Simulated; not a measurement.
# GaGeTe: how the settings move a single-point run

How sensitive is a single-point run of GaGeTe to its settings? A reference run comes first, then two runs with altered input.

Method: reference: DFT, HSE06, plane waves, PAW.

2 further runs of the same task are left out: 2 that didn't finish.

### Step 1. The starting structure

Symmetry: R-3m, No. 166, trigonal system. Conventional cell: a = 4.054 Å, b = 4.054 Å, c = 35.004 Å, α = 90.00°, β = 90.00°, γ = 120.00°. Around Ga (site symmetry 3m) lie 1 Ge at 2.42 Å and 3 Te at 2.66 Å. Ge (site symmetry 3m) is surrounded by 1 Ga at 2.42 Å and 3 Ge at 2.47 Å. Around Te (site symmetry 3m) lie 3 Ga at 2.66 Å.

Coordinates:

```xyz
6
Lattice="2.0271 1.1703 11.6681 -2.0271 1.1703 11.6681 0.0000 -2.3407 11.6681" Properties=species:S:1:pos:R:3 pbc="T T T"
Ga    0.0000    0.0000    8.8464
Ga    0.0000    0.0000   26.1579
Ge    0.0000    0.0000   11.2712
Ge    0.0000    0.0000   23.7331
Te    0.0000    0.0000    4.0789
Te    0.0000    0.0000   30.9254
```

### Step 2. The reference run

Input file input.yaml:

```yaml
crystal:
  lattice:
    - [2.0270886691, 1.1703401888, 11.6680980024]
    - [-2.0270886691, 1.1703401888, 11.6680980024]
    - [0.0, -2.3406803776, 11.6680980024]
  atoms:
    - { symbol: Ga, position: [0.2527232845, 0.2527232845, 0.2527232845] }
    - { symbol: Ga, position: [0.7472767155, 0.7472767155, 0.7472767155] }
    - { symbol: Ge, position: [0.3219938791, 0.3219938791, 0.3219938791] }
    - { symbol: Ge, position: [0.6780061209, 0.6780061209, 0.6780061209] }
    - { symbol: Te, position: [0.1165251797, 0.1165251797, 0.1165251797] }
    - { symbol: Te, position: [0.8834748203, 0.8834748203, 0.8834748203] }
kpoints:
  mp_grid: { grid: [4, 4, 4] }
hamiltonian:
  xc: hse06
scf:
  occupations: { method: fixed }
  n_extra_bands: 5
output:
  forces: true
  stress: true
  eigenvalues: true
```

Command:

```bash
dft run input.yaml --threads 4 --pin off --max-ram 4608MiB --backend cpu --events-out ev --progress --plain --runs-dir out
```

### Step 3. Variant: mp_grid.grid [6, 6, 6], xc pbesol

input.yaml, as its differences from that of step 2:

```diff
@@ -13,5 +13,5 @@
 kpoints:
-  mp_grid: { grid: [4, 4, 4] }
+  mp_grid: { grid: [6, 6, 6] }
 hamiltonian:
-  xc: hse06
+  xc: pbesol
 scf:
```

### Step 4. Changing settings: dispersion d4

input.yaml, as its differences from that of step 2:

```diff
@@ -16,2 +16,3 @@
   xc: hse06
+  dispersion: d4
 scf:
```

**Question.** What will these runs give? Wanted: for each run, ending; energy change; pressure; gap; force.

**Answer**, as computed:

| run | ending | energy change | pressure (GPa) | gap (eV) | force (eV/Å) | cycles | time |
| --- | --- | --- | --- | --- | --- | --- | --- |
| reference | converged | 0 | 1.3 | 0.87 | 0.09 | 23 | 2.3 min |
| 1: mp_grid.grid [6, 6, 6], xc pbesol | converged | not comparable | 0.1 | 0.11 | 0.06 | 8 | 7.7 s |
| 2: dispersion d4 | converged | -363.1 meV/atom (offset of the dispersion model) | -0.8 | 0.87 | 0.07 | 23 | 2.4 min |

Residual by cycle in the longest SCF loop of each run; runs are numbered as in the table. The quantity is the density residual dr2, in eV.

| cycle | reference | run 1 | run 2 |
| --- | --- | --- | --- |
| 1 | 0.0865 | 0.0173 | 0.0865 |
| 2 | 0.0262 | 0.00487 | 0.0262 |
| 3 | 0.0369 | 3.6e-4 | 0.0369 |
| 4 | 0.00477 | 1.4e-4 | 0.00477 |
| 5 | 0.00141 | 1.1e-5 | 0.00141 |
| 6 | 1.7e-4 | 7.8e-7 | 1.7e-4 |
| 7 | 9.2e-5 | 1.5e-7 | 9.2e-5 |
| 8 | 3.5e-6 | 1.4e-8 | 3.5e-6 |

What this shows: The pressure spans -0.8 to 1.3 GPa over the reference and the converged variants. The gap spans 0.11 to 0.87 eV over the reference and the converged variants (gaps read on unlike meshes, which can miss the band edges). Of the variants the dearest is «dispersion d4» (2.4 min), the cheapest «mp_grid.grid [6, 6, 6], xc pbesol» (7.7 s), on a shared host. The gap of the reference lacks spin-orbit coupling, though the cell holds Te.

Time and hardware: 4 timed runs behind this (inputs of 6 atoms; 1 unconverged or failed) lasted 7.7 s to 2.7 min of wall time each, on 4 threads of Arm Neoverse N1. Of these: HSE06 single point, 2.3 min. The machines were shared, so the times are rough. The program was a development build.
